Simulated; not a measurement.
Wanted: the native input for a run.

```
Task                : relaxation of cell and atoms
Functional          : PBEsol
Dispersion          : D4
Potentials or basis : built-in PAW
Cutoff              : 420 eV (not typed: the program's choice for these potentials)
k mesh              : 6 × 6 × 6
Occupations         : fermi-dirac, width 0.05 eV
Spin                : no spin polarisation
```

BaPbO3:

```
CELL_PARAMETERS angstrom
4.36222 0.00000 0.00000
0.00000 4.36222 0.00000
0.00000 0.00000 4.36222
ATOMIC_POSITIONS crystal
Pb 0.00000 0.00000 0.00000
Ba 0.50000 0.50000 0.50000
O 0.50000 0.00000 0.00000
O 0.00000 0.00000 0.50000
O 0.00000 0.50000 0.00000
```

The cell comes from a database or a generator and needn't be the stable form of this composition.

The input as run:

input.yaml

```yaml
crystal:
  lattice:
    - [4.362221, 0.0, 0.0]
    - [0.0, 4.362221, 0.0]
    - [0.0, 0.0, 4.362221]
  atoms:
    - { symbol: Pb, position: [0.0, 0.0, 0.0] }
    - { symbol: Ba, position: [0.5, 0.5, 0.5] }
    - { symbol: O, position: [0.5, 0.0, 0.0] }
    - { symbol: O, position: [0.0, 0.0, 0.5] }
    - { symbol: O, position: [0.0, 0.5, 0.0] }
hamiltonian:
  xc: pbesol
  pseudopotentials: { kind: paw }
  dispersion: d4
kpoints:
  mp_grid: { grid: [6, 6, 6] }
scf:
  occupations: { method: fermi_dirac, width: 0.05 }
output:
  forces: true
  stress: true
  eigenvalues: true
  write_density: true
  write_potential: true
  elf: true
  volumetric_format: npy
relax:
  f_tol: 0.01
  max_steps: 40
  cell: { stress_tol: 0.05 }
```

Potentials or basis: built-in PAW.

The run is started by

```bash
$ dft run input.yaml --threads 2 --pin off --max-ram 5632MiB --backend cpu --events-out ev --progress --plain --runs-dir out
```

Results of the run:

```yaml
Relaxed_volume: 15.51 Å³/atom
Relaxed_cell: a = 4.265 Å, b = 4.265 Å, c = 4.265 Å, α = 90.00°, β = 90.00°, γ = 90.00°
Space_group_after_relaxing_to_0.05_Å: Pm-3m (No. 221)
Energy_gained_by_relaxing: 24.7 meV/atom
Ionic_steps: 7
Pressure_after_relaxing: 0.0 GPa
Band_gap_on_the_k_mesh: none (metal or under the smearing width)
```

Caveat: the plane-wave basis is chosen anew once the cell has moved, so the energies of steps on either side of that aren't comparable; the pressure holds a Pulay correction of +0.5 GPa for the finite cutoff; pairwise dispersion overbinds metals, which lowers pressure and volume; the PAW data sets come from PBE, with cores solved anew for the run's functional, which leaves a small shift of forces and pressure.

Run time: 5.2 s on 2 threads of AMD EPYC 9R45 96-Core Processor (Zen 5), on a shared host, peak memory 0.47 GiB.
